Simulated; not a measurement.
AlN: what changed settings do

All trials start from this input:

```yaml
crystal:
  lattice:
    - [0.0, 2.034518, 2.034518]
    - [2.034518, 0.0, 2.034518]
    - [2.034518, 2.034518, 0.0]
  atoms:
    - { symbol: Al, position: [0.5, 0.5, 0.5] }
    - { symbol: "N", position: [0.0, 0.0, 0.0] }
basis:
  ecutwfc: 420
kpoints:
  mp_grid: { grid: [6, 6, 6] }
hamiltonian:
  xc: pbe
scf:
  occupations: { method: gaussian, width: 0.1 }
output:
  forces: true
  stress: true
  eigenvalues: true
```

Command:

```bash
dft run input.yaml --threads 1 --pin off --max-ram 1331MiB --backend cpu --events-out ev --progress --plain --runs-dir out
```

The run converges in 6 SCF iterations on 16 irreducible k-points: pressure 0.27 GPa, gap on the sampled k-points 4.44 eV.

Settings here are deliberately varied, not converged. Each trial's input is given as a difference from the reference's; energies are extrapolated to zero smearing where there is one, and pressure is positive in compression.

Trial 1 (volume scaled):

```diff
 crystal:
   lattice:
-    - [0.0, 2.034518, 2.034518]
-    - [2.034518, 0.0, 2.034518]
-    - [2.034518, 2.034518, 0.0]
+    - [0.0, 2.1438290776, 2.1438290776]
+    - [2.1438290776, 0.0, 2.1438290776]
+    - [2.1438290776, 2.1438290776, 0.0]
 kpoints:
-  mp_grid: { grid: [6, 6, 6] }
+  mp_grid: { grid: [4, 4, 4] }
 scf:
-  occupations: { method: gaussian, width: 0.1 }
+  occupations: { method: gaussian }
 output:
+  dos: { method: smearing }
+magnetization:
+  spin_polarized: true
+  initial_magnetization: 6.0
+  spin_locking: { lock_magnetization: hard }
```

The run converges in 6 SCF iterations on 8 irreducible k-points: energy 14.01 eV per atom above the reference, pressure 201 GPa, no gap, cell moment 6.00 μB. It warns that the SCF threshold is loose for the stress.

Trial 2:

```diff
 basis:
-  ecutwfc: 420
+  ecutwfc: 150
 hamiltonian:
-  xc: pbe
+  xc: pw92
 scf:
+  mixing: { algorithm: anderson, ndim: 4, preconditioner: none, q_tf: 0.62 }
+  max_iter: 55
```

The program refuses the input:

```text
Error: inconsistent input (scf.mixing.q_tf, scf.mixing.preconditioner): is only consumed by preconditioner: auto | kerker | kerker_dos | resta | local_kerker
```

Next try, with these keys changed back:

```diff
 scf:
-  mixing: { algorithm: anderson, ndim: 4, preconditioner: none, q_tf: 0.62 }
```

The run converges in 6 SCF iterations on 16 irreducible k-points: pressure 18.16 GPa (unreliable at so low a cutoff), gap on the sampled k-points 3.04 eV. It warns that the cutoff lies under the recommended one, 420 eV for these potentials.

Trial 3:

```diff
-basis:
-  ecutwfc: 420
+basis: {}
 hamiltonian:
+  pseudopotentials: { kind: nc }
```

The run converges in 6 SCF iterations on 16 irreducible k-points: at 1240 eV, the cutoff that these potentials take when none is typed, pressure 0.39 GPa, gap on the sampled k-points 4.42 eV.

Trial 4:

```diff
 crystal:
+  symmetry: { tolerance: 0.5 }
 kpoints:
-  mp_grid: { grid: [6, 6, 6] }
+  mp_grid: { grid: [2, 2, 2] }
 hamiltonian:
-  xc: pbe
+  xc: pbesol
 scf:
+  max_iter: 20
+relax:
+  adjacent_minimum: "off"
+  f_tol: 0.01
+  max_steps: 5
```

The program refuses the input:

```text
Error: invalid value for `crystal.symmetry.tolerance`: must be finite and in (0, 0.25); got 0.5
```

Next try, with these keys changed back:

```diff
 crystal:
-  symmetry: { tolerance: 0.5 }
```

The relaxation ends after 1 step and 6 SCF iterations, 0.00 meV per atom in free energy under its start, at 8.42 Å³/atom: pressure 1.90 GPa, gap on the sampled k-points 3.74 eV. It warns that the SCF threshold is loose for the stress.

Trial 5:

```diff
 scf:
-  occupations: { method: gaussian, width: 0.1 }
+  occupations: { method: gaussian, width: "0.005 Ry" }
+  eigensolver: { real_solve: false }
+  max_iter: 67
+accuracy: low
```

The run converges in 6 SCF iterations on 16 irreducible k-points: the reference's energy to 0.01 meV per atom, pressure 0.27 GPa, gap on the sampled k-points 4.44 eV.

Trial 6 (volume scaled):

```diff
 crystal:
   lattice:
-    - [0.0, 2.034518, 2.034518]
-    - [2.034518, 0.0, 2.034518]
-    - [2.034518, 2.034518, 0.0]
+    - [0.0, 2.2204584657, 2.2204584657]
+    - [2.2204584657, 0.0, 2.2204584657]
+    - [2.2204584657, 2.2204584657, 0.0]
 basis:
-  ecutwfc: 420
+  ecutwfc: "18 Ha"
 kpoints:
-  mp_grid: { grid: [6, 6, 6] }
+  mp_grid: { kspacing: 1.3 }
 hamiltonian:
+  hubbard: { sites: [{ species: "N", l: p, u_eff: 1.9 }], projectors: atomic }
 scf:
-  occupations: { method: gaussian, width: 0.1 }
+  occupations: { method: methfessel_paxton, width: 0.15 }
+  n_extra_bands: 5
+magnetization:
+  spin_polarized: true
```

The run converges in 10 SCF iterations on 3 irreducible k-points: pressure -41.23 GPa, gap on the sampled k-points 2.01 eV, cell moment 0.00 μB. It warns that no starting moments were given; that the state wasn't tested for a lower one. Under a U the state reached may not be the lowest.

Trial 7:

```diff
 hamiltonian:
-  xc: pbe
+  xc: pbesol
 scf:
-  occupations: { method: gaussian, width: 0.1 }
+  occupations: { method: tetrahedron_uncorrected }
```

The run converges in 6 SCF iterations on 16 irreducible k-points: pressure -4.48 GPa, gap on the sampled k-points 4.37 eV. It warns that the printed bands weren't solved further after the SCF.

Trial 8 (one atom moved):

```diff
 crystal:
   atoms:
-    - { symbol: "N", position: [0.0, 0.0, 0.0] }
+    - { symbol: "N", position: [-0.0122879227, 0.0122879227, 0.0122879227] }
 basis:
-  ecutwfc: 420
+  ecutwfc: 560
 kpoints:
-  mp_grid: { grid: [6, 6, 6] }
+  mp_grid: { kspacing: 1.4 }
 hamiltonian:
-  xc: pbe
+  xc: lda
+  dispersion: d3bjatm
 scf:
-  occupations: { method: gaussian, width: 0.1 }
+  occupations: { method: tetrahedron_uncorrected }
+  max_iter: 80
+  convergence: { dr2_threshold: "1e-10 eV" }
```

The run converges in 7 SCF iterations on 4 irreducible k-points: pressure -10.02 GPa, largest force 0.198 eV/Å, gap on the sampled k-points 3.63 eV. It warns that the printed bands weren't solved further after the SCF; that the dispersion damping is borrowed from another functional.

Trial 9:

```diff
 crystal:
+  symmetry: { tolerance: 0.001 }
 kpoints:
-  mp_grid: { grid: [6, 6, 6] }
+  mp_grid: { grid: [2, 2, 2] }
 hamiltonian:
+  hubbard:
+    sites: [{ species: "N", l: p, u_eff: 1.8 }]
+    projectors: ortho-atomic
 scf:
+  mixing: { ndim: 12, preconditioner: local_kerker }
+  initial_density: { chi_scale: 0, normalization: atom }
+  convergence: { dr2_threshold: "1e-2 eV" }
+  max_iter: 74
+magnetization:
+  spin_polarized: true
+  initial_magnetization: 12
```

The run converges in 14 SCF iterations on 3 irreducible k-points: pressure 3.23 GPa, gap on the sampled k-points 4.25 eV, cell moment 0.00 μB. It warns that the SCF threshold is loose for the forces; that the starting moments were lost; that the SCF threshold is loose for the stress.

Trial 10 (volume scaled):

```diff
 crystal:
   lattice:
-    - [0.0, 2.034518, 2.034518]
-    - [2.034518, 0.0, 2.034518]
-    - [2.034518, 2.034518, 0.0]
+    - [0.0, 2.1315432543, 2.1315432543]
+    - [2.1315432543, 0.0, 2.1315432543]
+    - [2.1315432543, 2.1315432543, 0.0]
 kpoints:
-  mp_grid: { grid: [6, 6, 6] }
+  mp_grid: { grid: [5, 7, 6] }
 hamiltonian:
+  hubbard: { sites: [{ species: "N", l: p, u_eff: 4.2 }] }
 scf:
+  max_iter: 80
+  convergence: { dr2_threshold: "1e-9 eV" }
```

The run converges in 9 SCF iterations on 106 irreducible k-points: pressure -32.09 GPa, gap on the sampled k-points 4.17 eV. It warns that the SCF threshold is loose for the stress; that the mesh lowers the symmetry.

Trial 11:

```diff
 kpoints:
-  mp_grid: { grid: [6, 6, 6] }
+  mp_grid: { grid: [3, 7, 1] }
 scf:
+  lower_state_search: standard
+magnetization:
+  spin_polarized: true
+  initial_magnetization: 3.0
+  spin_locking: { lock_magnetization: hard }
```

The run converges in 10 SCF iterations on 11 irreducible k-points: energy 6.67 eV per atom above the reference, pressure 139 GPa, no gap, cell moment 3.00 μB. It warns that the SCF threshold is loose for the stress; that the mesh lowers the symmetry.

Trial 12:

```diff
 basis:
-  ecutwfc: 420
+  ecutwfc: 660
+  ecutrho_ratio: 2
 kpoints:
-  mp_grid: { grid: [6, 6, 6] }
+  mp_grid: { kspacing: 0.57 }
 scf:
+  max_iter: 94
```

The run converges in 6 SCF iterations on 10 irreducible k-points: energy 4.85 meV per atom above the reference, pressure 0.26 GPa, gap on the sampled k-points 5.05 eV. It warns that the density cutoff lies under the recommended one.

Wall-clock times with 2 atoms in the input, where recorded: LDA single point, 1.3 s; PBEsol relaxation, 1.9 s; PBE+U single point (3 runs), 1.5 to 8.5 s each; PBEsol single point, 1.9 s; PBE single point (6 runs), 1.8 to 2.7 s each; LDA+D3(BJ)+ATM single point, 2.3 s. They ran on one thread (processor not recorded). Each time covers all that its run computed. The program was a development build.
